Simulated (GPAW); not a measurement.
Input of a GPAW 26.7.0 run:

The input run.py:

```python
from ase.dft.bandgap import bandgap
from ase.io import read, write
from gpaw import GPAW, PW
from gpaw.response.df import DielectricFunction

atoms = read('HfOs.cif')

calc = GPAW(mode=PW(500),
            xc='GLLBSC',
            kpts={'size': (7, 7, 7), 'gamma': True},
            occupations={'name': 'fermi-dirac', 'width': 0.05},
            nbands=26,
            convergence={'density': 1e-06},
            maxiter=150,
            txt='gpaw.txt')
atoms.calc = calc
energy = atoms.get_potential_energy()
calc.write('gs.gpw')
write('result.traj', atoms)
print('Fermi level:', round(calc.get_fermi_level(), 4), 'eV')
print(f'Gap: {bandgap(calc)[0]:.4f} eV, direct: {bandgap(calc, direct=True)[0]:.4f} eV')

dense = calc.fixed_density(kpts={'size': (21, 21, 21), 'gamma': True},
                           nbands=35, convergence={'bands': 29},
                           update_fermi_level=True, txt='dense.txt')
dense.write('dense.gpw', mode='all')

df = DielectricFunction('dense.gpw', frequencies={'type': 'nonlinear', 'domega0': 0.05, 'omega2': 10},
                        eta=0.05, ecut=50, nbands=29, rate='eta', txt='df.txt')
for direction in ['x']:
    df.get_dielectric_function(xc='RPA', direction=direction, filename=f'df_{direction}.csv')
```

Contents of HfOs.cif:

```cif
data_HfOs
_cell_length_a 3.23900000
_cell_length_b 3.23900000
_cell_length_c 3.23900000
_cell_angle_alpha 90.00000000
_cell_angle_beta 90.00000000
_cell_angle_gamma 90.00000000
_space_group_name_H-M_alt 'Pm-3m'
_space_group_name_Hall '-P 4 2 3'
_space_group_IT_number 221
loop_
_space_group_symop_operation_xyz
'x,y,z'
'-x,-y,-z'
'-y,x,z'
'y,-x,-z'
'-x,-y,z'
'x,y,-z'
'y,-x,z'
'-y,x,-z'
'x,-y,-z'
'-x,y,z'
'-y,-x,-z'
'y,x,z'
'-x,y,-z'
'x,-y,z'
'y,x,-z'
'-y,-x,z'
'z,x,y'
'-z,-x,-y'
'z,-y,x'
'-z,y,-x'
'z,-x,-y'
'-z,x,y'
'z,y,-x'
'-z,-y,x'
'-z,x,-y'
'z,-x,y'
'-z,-y,-x'
'z,y,x'
'-z,-x,y'
'z,x,-y'
'-z,y,x'
'z,-y,-x'
'y,z,x'
'-y,-z,-x'
'x,z,-y'
'-x,-z,y'
'-y,z,-x'
'y,-z,x'
'-x,z,y'
'x,-z,-y'
'-y,-z,x'
'y,z,-x'
'-x,-z,-y'
'x,z,y'
'y,-z,-x'
'-y,z,x'
'x,-z,y'
'-x,z,-y'
loop_
_atom_site_label
_atom_site_type_symbol
_atom_site_symmetry_multiplicity
_atom_site_Wyckoff_symbol
_atom_site_fract_x
_atom_site_fract_y
_atom_site_fract_z
_atom_site_occupancy
Os1 Os 1 b 0.5000000000 0.5000000000 0.5000000000 1
Hf1 Hf 1 a 0.0000000000 0.0000000000 0.0000000000 1
```

Potentials or basis: the program's PAW data sets (release 1.2.1) made for this functional, pw.

Command:

```bash
$ OMP_NUM_THREADS=1 python run.py
```

Question: Estimate the band gap on the k mesh, Kohn-Sham part alone.

Answer: None (metal or under the smearing width).

Dielectric function (mean over the directions given):
```csv
energy (eV),real part,imaginary part
0.41,-52.44,21.98
0.77,19.24,15.43
1.26,16.30,23.11
1.77,16.98,16.13
2.30,9.08,28.93
2.79,2.26,23.80
3.17,-1.36,13.73
3.69,1.05,13.71
4.16,2.11,12.64
4.65,-0.12,12.16
5.16,1.60,12.31
5.68,-3.96,8.83
6.07,-2.26,7.00
6.55,0.06,7.47
7.04,-1.95,10.04
7.55,-4.61,6.40
8.07,-3.64,4.95
8.43,-3.68,4.96
8.89,-2.95,2.87
9.47,-1.62,2.69
9.96,-1.28,2.85
10.46,-1.20,3.07
10.88,-0.93,2.45
11.31,-0.88,2.57
11.85,-0.66,2.62
12.30,-1.13,2.51
12.77,-1.30,2.08
13.36,-1.08,1.85
13.72,-0.84,1.85
14.22,-1.13,1.78
14.73,-0.88,1.16
15.26,-0.42,1.11
15.80,-0.27,1.23
16.36,-0.19,1.43
16.78,-0.39,1.29
17.36,-0.25,1.29
17.96,-0.47,1.34
18.58,-0.65,1.14
19.22,-0.50,0.59
19.87,-0.27,0.53
```

Caveat: the intraband term hangs on this k mesh; a model potential gives levels but no total energy; the long-wavelength limit can be off by several per cent where d states take part; response on these states lacks terms of the Hamiltonian; independent-particle spectra lack excitons. Spin-orbit coupling is left out, which matters for the levels of Hf, Os.

Run time: the GPAW run behind this (2 atoms in its input) took 5.7 min of wall time on one thread of Arm Neoverse N1. The host was shared with other jobs, which can slow a run.
